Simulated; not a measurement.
Something may be wrong with this calculation of PIr2.

Contents of input.yaml:

```yaml
crystal:
  lattice:
    - [0.0, 2.7675, 2.7675]
    - [2.7675, 0.0, 2.7675]
    - [2.7675, 2.7675, 0.0]
  atoms:
    - { symbol: Ir, position: [0.75, 0.75, 0.75] }
    - { symbol: Ir, position: [0.25, 0.25, 0.25] }
    - { symbol: P, position: [0.0, 0.0, 0.0] }
hamiltonian:
  xc: lda
  pseudopotentials: { kind: paw }
kpoints:
  mp_grid: { grid: [8, 8, 8], kspacing: 0.3 }
scf:
  occupations: { method: fermi_dirac, width: 0.05 }
  max_iter: 80
output:
  forces: true
  stress: true
  eigenvalues: true
relax:
  f_tol: 0.01
  max_steps: 40
  cell: { stress_tol: 0.05 }
```

Potentials or basis: built-in PAW.

Launch:

```sh
$ dft run input.yaml --threads 2 --pin off --max-ram 5632MiB --backend cpu --events-out ev --progress --plain --runs-dir out
```

Output:

```text
Error: invalid value for `kpoints.mp_grid.kspacing`: mutually exclusive with `grid` — set one or the other
```

What happened, and what is wrong with the input?

The input was rejected before any iteration. The input holds a flaw that was put in on purpose: a mesh with a zero or a mesh and a spacing (kpoints.mp_grid.kspacing = 0.3).

A sound run on the same cell differs in these lines of the main input:
```diff
@@ -14 +14 @@
-  mp_grid: { grid: [8, 8, 8], kspacing: 0.3 }
+  mp_grid: { grid: [8, 8, 8] }
@@ -17 +16,0 @@
-  max_iter: 80
```
